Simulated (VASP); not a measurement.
Wanted: the native input for a VASP 6.6.1 run.

| Property | Result |
| --- | --- |
| Task | relaxation of cell and atoms |
| Functional | LDA |
| Potentials or basis | VASP PAW LDA potentials, release 64 (Te, Pd) |
| Cutoff | 600 eV |
| k mesh | 12 × 12 × 7 |
| Occupations | methfessel-paxton, width 0.1 eV |
| Spin | no spin polarisation |
| Further INCAR settings | ALGO = Normal; EDIFF = 1e-07; IBRION = 2; EDIFFG = -0.005; NSW = 90; ISIF = 3 |

The structure of TePd lies in POSCAR:

```
TePd                                    
1.0
    4.1316503753     -0.0000000000      0.0000000000
   -2.0658251876      3.5781141846     -0.0000000000
    0.0000000000      0.0000000000      5.5648122338
  Te              Pd            
     2     2
Direct
     0.3333333332999970    0.6666666667000030    0.2500000000000000
     0.6666666667000030    0.3333333332999970    0.7500000000000000
     0.0000000000000000    0.0000000000000000    0.0000000000000000
     0.0000000000000000    0.0000000000000000    0.5000000000000000
```

One way to write it, as run:

INCAR

```
SYSTEM = TePd
ALGO = Normal
EDIFF = 1E-7
EDIFFG = -0.005
ENCUT = 600
GGA = CA
IBRION = 2
ISIF = 3
ISMEAR = 1
LASPH = .TRUE.
LCHARG = .FALSE.
LREAL = .FALSE.
LWAVE = .FALSE.
NELM = 80
NSW = 90
PREC = Accurate
SIGMA = 0.1
```

KPOINTS

```
k-points
0
G
  12 12 7
  0 0 0
```

Potentials or basis: VASP PAW LDA potentials, release 64 (Te, Pd).

The run is started by

```bash
$ cat potpaw_LDA.64/Te/POTCAR potpaw_LDA.64/Pd/POTCAR > POTCAR
$ mpirun -np 1 vasp_std > vasp.out
```

It gave:

The pressure after relaxing is 0.0 GPa and the band gap on the k mesh is none (metal or under the smearing width).

Caveat: the relaxation stopped at its first step, so nothing moved.

It took 58 s on 1 thread of Intel(R) Xeon(R) 6975P-C (Granite Rapids), on a shared host, peak memory 0.29 GiB.
